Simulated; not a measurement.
SiO2: Quadrupolar parameters

The cell is a computed structure from the Materials Project (it need not be an observed phase), atoms as given.

```xyz
9
Lattice="4.9166 0.0000 0.0000 -2.4583 4.2579 0.0000 0.0000 0.0000 5.4316" Properties=species:S:1:pos:R:3 pbc="T T T"
Si   -1.1524    1.9961    1.8105
Si    1.3058    2.2618    0.0000
Si    2.3049    0.0000    3.6211
O    -1.0875    3.1144    2.9756
O     0.7826    3.6424    4.7861
O     0.3049    1.7589    1.1650
O     1.3708    1.1435    4.2666
O     2.7632    2.4989    0.6455
O     3.2409    0.6154    2.4561
```

Sites (sets of like atoms) are named by element and the number of their first atom in this list.

Level of theory: DFT, r2SCAN, plane waves and PAW, scalar-relativistic, 500 eV cutoff, Γ-centred 6×6×5 k-points, Fermi–Dirac smearing 0.01 eV.

C_Q = eQV_zz/h, which is 24.18 MHz for Q = 1 b and V_zz = 10²¹ V/m²; η = (V_xx − V_yy)/V_zz.

17O: I = 5/2, Q = -25.58 mb. Nuclear quadrupole moments: year-2017 set (Pyykkö).

Task: Give the quadrupolar parameters of the distinct sites.

Result: 

```
site  atoms (order as listed)                      first shell  V_xx, V_yy, V_zz (10²¹ V/m²)     η  C_Q (MHz)
  Si                  1, 2, 3               4 O at 1.61–1.62 Å            -0.15, -0.62, 0.77  0.62          –
   O         4, 5, 6, 7, 8, 9  2 Si at 1.61–1.62 Å, angle 143°            -3.63, -5.47, 9.10  0.20      -5.63
```

At O V_zz runs parallel to the line that joins its two neighbours (within 1°).

Si has no stable isotope with a ground-state quadrupole moment in the table, so no C_Q is given.

Run time: the run behind this (9 atoms in its input) took 35 s (wall time) on one thread of Arm Neoverse V1, with a peak memory of 0.54 GiB. Command: `dft run input.yaml --threads 1 --pin off --max-ram 3072MiB --backend cpu --events-out ev --progress --plain --runs-dir out`. The host was shared, and the program was a development build.
